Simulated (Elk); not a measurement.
An Elk run on TlPb with settings drawn from a wide range, so not all are converged; totals and levels move with the basis, and no second program has checked them. Computed with Elk 11.2.3 with local patches, DFT, AM05, all-electron APW+lo, Dirac cores, scalar-relativistic bands. Elk's input is in atomic units.

Command: `OMP_NUM_THREADS=1 elk` The run took about 180 s on 1 thread of a shared machine.

```
tasks
  0
  110
  115
  10
  21

xctype
  30

rgkmax
  8.5

gmaxvr
  12

lmaxapw
  8

lmaxo
  8

lmaxi
  3

nrmtscf
  1.5

nempty
  8

epspot
  1e-07

epsengy
  0.0001

maxscl
  100

swidth
  0.008

stype
  3

lradstp
  4

mixtype
  3

hmaxvr
  4

nxoapwlo
  1

tforce
  .false.

sppath
  './'

avec
  3.24960437806 1.87615996244 10.83692172219
  -3.24960437806 1.87615996244 10.83692172219
  0.00000000000 -3.75231992485 10.83692172219

atoms
  2
  'Tl.in'
  1
  0.500000000000 0.500000000000 0.500000000000   0.000 0.000 0.000
  'Pb.in'
  1
  0.000000000000 0.000000000000 0.000000000000   0.000 0.000 0.000

ngridk
  11 11 11

wplot
  120 100 1
  -0.55 0.3

plot1d
  9 30
  0.0000000000 0.0000000000 0.0000000000
  0.5000000000 0.5000000000 0.5000000000
  0.8133514419 0.1866485581 0.5000000000
  0.5000000000 -0.1866485581 0.1866485581
  0.5000000000 0.0000000000 0.0000000000
  0.0000000000 0.0000000000 0.0000000000
  0.3433242791 -0.3433242791 0.0000000000
  0.6566757209 -0.0000000000 0.3433242791
  0.5000000000 -0.0000000000 0.5000000000
```

Muffin-tin radii in the species files: Tl 2.80, Pb 2.80 bohr.

Structure from Materials Project entry mp-1216530 (possibly hypothetical), not relaxed further. The listed cell was then made from it by scaling, straining or moving an atom.

Spin–orbit coupling is left out, though it moves levels of the heavy atoms by tenths of an eV or more.

INFO.OUT:

```
┌─────────────────────────┐
│ Elk code version 11.2.3 │
└─────────────────────────┘

All units are atomic (Hartree, Bohr, etc.)

┌─────────────────────────────────────────────────┐
│ Ground-state run starting from atomic densities │
└─────────────────────────────────────────────────┘

Lattice vectors :
   3.249604378       1.876159962       10.83692172
  -3.249604378       1.876159962       10.83692172
   0.000000000      -3.752319925       10.83692172

Reciprocal lattice vectors :
  0.9667615771      0.5581600568      0.1932647625
 -0.9667615771      0.5581600568      0.1932647625
 -0.2717512897E-16  -1.116320114      0.1932647625

Unit cell volume      :    396.4218115
Brillouin zone volume :   0.6257229201

Muffin-tin inner radius fraction :   0.1000000000E-01

Nuclei treated as point charges

Species : 1 (Tl)
 parameters loaded from : Tl.in
 name : thallium
 nuclear charge    :   -81.00000000
 electronic charge :    81.00000000
 atomic mass :    372567.9643
 muffin-tin radius :    2.800000000
 number of radial points in muffin-tin :   1049
 inner part over the whole radius :   0.9388339057E-02
 number on inner part of muffin-tin    :    757
 approximate nuclear radius :   0.1043008296E-03
 number of mesh points to nuclear radius :    411
 atomic positions (lattice), magnetic fields (Cartesian) :
  1 :   0.00000000  0.00000000  0.00000000    0.00000000  0.00000000  0.00000000

Species : 2 (Pb)
 parameters loaded from : Pb.in
 name : lead
 nuclear charge    :   -82.00000000
 electronic charge :    82.00000000
 atomic mass :    377702.4943
 muffin-tin radius :    2.800000000
 number of radial points in muffin-tin :   1049
 inner part over the whole radius :   0.9991470427E-02
 number on inner part of muffin-tin    :    761
 approximate nuclear radius :   0.1047603524E-03
 number of mesh points to nuclear radius :    412
 atomic positions (lattice), magnetic fields (Cartesian) :
  1 :   0.50000000  0.50000000  0.50000000    0.00000000  0.00000000  0.00000000

Total number of atoms per unit cell :    2
Total muffin-tin volume :    183.9046452
 ratio of muffin-tin to unit cell volume :   0.4639115201

Spin treatment :
 spin-unpolarised

Number of Bravais lattice symmetries :   12
Number of crystal symmetries         :   12
Crystal has inversion symmetry
Real symmetric eigensolver will be used

k-point grid :     11    11    11
k-point offset :    0.000000000       0.000000000       0.000000000
k-point set is reduced with full crystal symmetry group
Total number of k-points :      146

Muffin-tin radius times maximum |G+k| :    8.500000000
 using average radius
Maximum |G+k| for APW functions       :    3.035714286
Maximum (1/2)|G+k|²                   :    4.607780612
Maximum |G| for potential and density :    12.00000000
Constant for pseudocharge density :    8
 order of it for each species :   15  15
 order of it for pair densities of each species (exact exchange by exxq0 0: 17) :   14  14
Radial integration step length :    4

G-vector grid sizes :     45    45    45
Number of G-vectors :    11585

Maximum angular momentum used for
 APW functions            :    8
 outer part of muffin-tin :    8
 inner part of muffin-tin :    3

Total nuclear charge    :   -163.0000000
Total core charge       :    130.0000000
Total valence charge    :    33.00000000
Total excess charge     :    0.000000000
Total electronic charge :    163.0000000

Effective Wigner radius, rₛ :   0.8342453142

Number of empty states         :     16
Total number of valence states :     33
Total number of core states    :    130

Third-order local-orbitals added for an l without core states : T
Total number of local-orbitals :     32

Exchange-correlation functional :     30     0     0
 Armiento-Mattsson functional, Phys. Rev. B 72, 85108 (2005)
 gradient requirement :    1
 generalised gradient approximation (GGA)

Smearing type :    3
 Fermi-Dirac
Smearing width :   0.8000000000E-02
Effective electronic temperature (K) :    2526.200198

Mixing type :    3
 Broyden mixing, J. Phys. A: Math. Gen. 17, L317 (1984)

Kohn-Sham potential initialised from atomic data

┌──────────────────────────────┐
│ Self-consistent loop started │
└──────────────────────────────┘

┌─────────────────┐
│ Loop number : 1 │
└─────────────────┘

Energies :
 Fermi                       :     0.89195827065082E-01
 sum of occupied eigenvalues :     -25472.904765402
 electron kinetic            :      47842.898219313
 core electron kinetic       :      47484.529274617
 Coulomb                     :     -88288.720268107
 Coulomb potential           :     -72313.230157571
 nuclear-nuclear             :     -3290.2193592597
 electron-nuclear            :     -97740.568080525
 Hartree                     :      12742.067171678
 Madelung                    :     -52132.105189322
 xc potential                :     -1002.5728271452
 exchange                    :     -734.40126666637
 correlation                 :     -16.129277239362
 electron entropic           :    -0.54252330395111E-02
 total energy                :     -41196.358017932

Density of states at Fermi energy :    25.33857052
 (states/Hartree/unit cell)

Estimated indirect band gap :   0.7232992723E-03
 from k-point 113 to k-point 29
Estimated direct band gap   :   0.1037793956E-01
 at k-point 13

Charges :
 core                        :    130.0000000
 valence                     :    33.00000000
 interstitial                :    3.159251302
 muffin-tins (core leakage)
  species : 1 (Tl)
   atom 1                    :    79.51385985     (  0.3697628608E-04)
  species : 2 (Pb)
   atom 1                    :    80.32688885     (  0.1229150307E-02)
 total in muffin-tins        :    159.8407487
 total calculated charge     :    162.9988026
 total charge                :    163.0000000
 error                       :   0.1197432823E-02

┌─────────────────┐
│ Loop number : 2 │
└─────────────────┘

Energies :
 Fermi                       :     0.90360698445988E-01
 sum of occupied eigenvalues :     -25472.830906110
 electron kinetic            :      47836.953179839
 core electron kinetic       :      47479.819167461
 Coulomb                     :     -88288.835503505
 Coulomb potential           :     -72313.166257240
 nuclear-nuclear             :     -3290.2193592597
 electron-nuclear            :     -97740.860151606
 Hartree                     :      12742.244007360
 Madelung                    :     -52132.252374885
 xc potential                :     -996.61782870960
 exchange                    :     -734.40581473941
 correlation                 :     -16.129374198783
 electron entropic           :    -0.54235366840227E-02
 total energy                :     -41202.422936141

Density of states at Fermi energy :    25.32817732
 (states/Hartree/unit cell)

Estimated indirect band gap :   0.7905963741E-03
 from k-point 113 to k-point 29
Estimated direct band gap   :   0.1041015432E-01
 at k-point 13

Charges :
 core                        :    130.0000000
 valence                     :    33.00000000
 interstitial                :    3.158048294
 muffin-tins (core leakage)
  species : 1 (Tl)
   atom 1                    :    79.51571348     (  0.3693945834E-04)
  species : 2 (Pb)
   atom 1                    :    80.32623822     (  0.1228442306E-02)
 total in muffin-tins        :    159.8419517
 total calculated charge     :    162.9988030
 total charge                :    163.0000000
 error                       :   0.1196957046E-02

RMS change in Kohn-Sham potential (target) :    1.122500995     (  0.1000000000E-06)
Absolute change in total energy (target)   :    6.064918208     (  0.1000000000E-03)

[... loops left out ...]

┌──────────────────┐
│ Loop number : 15 │
└──────────────────┘

Energies :
 Fermi                       :     0.22479934382108
 sum of occupied eigenvalues :     -25456.417518361
 electron kinetic            :      47848.553868474
 core electron kinetic       :      47486.992404881
 Coulomb                     :     -88293.652483374
 Coulomb potential           :     -72309.995350606
 nuclear-nuclear             :     -3290.2193592597
 electron-nuclear            :     -97753.459258753
 Hartree                     :      12750.026134639
 Madelung                    :     -52138.654808071
 xc potential                :     -994.97603622946
 exchange                    :     -734.60257067656
 correlation                 :     -16.133898496663
 electron entropic           :    -0.53760055854663E-02
 total energy                :     -41195.840460079

Density of states at Fermi energy :    25.03213992
 (states/Hartree/unit cell)

Estimated indirect band gap :   0.1539297375E-02
 from k-point 65 to k-point 29
Estimated direct band gap   :   0.1207228752E-01
 at k-point 13

Charges :
 core                        :    130.0000000
 valence                     :    33.00000000
 interstitial                :    3.080653233
 muffin-tins (core leakage)
  species : 1 (Tl)
   atom 1                    :    79.59161328     (  0.3518708616E-04)
  species : 2 (Pb)
   atom 1                    :    80.32773349     (  0.1176295988E-02)
 total in muffin-tins        :    159.9193468
 total calculated charge     :    162.9988259
 total charge                :    163.0000000
 error                       :   0.1174118833E-02

RMS change in Kohn-Sham potential (target) :   0.3622874332E-07 (  0.1000000000E-06)
Absolute change in total energy (target)   :   0.3704612755E-04 (  0.1000000000E-03)

Convergence targets achieved

┌──────────────────┐
│ Loop number : 16 │
└──────────────────┘

Energies :
 Fermi                       :     0.22479935755679
 sum of occupied eigenvalues :     -25456.417515911
 electron kinetic            :      47848.553871103
 core electron kinetic       :      47486.992407282
 Coulomb                     :     -88293.652483363
 Coulomb potential           :     -72309.995350233
 nuclear-nuclear             :     -3290.2193592597
 electron-nuclear            :     -97753.459258775
 Hartree                     :      12750.026134672
 Madelung                    :     -52138.654808247
 xc potential                :     -994.97603678111
 exchange                    :     -734.60257068071
 correlation                 :     -16.133898496197
 electron entropic           :    -0.53760055978162E-02
 total energy                :     -41195.840457443

Density of states at Fermi energy :    25.03213998
 (states/Hartree/unit cell)

Estimated indirect band gap :   0.1539297928E-02
 from k-point 65 to k-point 29
Estimated direct band gap   :   0.1207228586E-01
 at k-point 13

Charges :
 core                        :    130.0000000
 valence                     :    33.00000000
 interstitial                :    3.080653236
 muffin-tins (core leakage)
  species : 1 (Tl)
   atom 1                    :    79.59161328     (  0.3518708519E-04)
  species : 2 (Pb)
   atom 1                    :    80.32773348     (  0.1176295942E-02)
 total in muffin-tins        :    159.9193468
 total calculated charge     :    162.9988259
 total charge                :    163.0000000
 error                       :   0.1174118781E-02

┌──────────────────────────────┐
│ Self-consistent loop stopped │
└──────────────────────────────┘

Warning : the lowest level lies among the core levels :   -2.414171847      -2.551804378

Warning : core states of species 2 leak from the muffin-tin :   0.1176295942E-02

Wrote STATE.OUT
```

Elk prints its gap estimates for metals too, where they mean nothing.
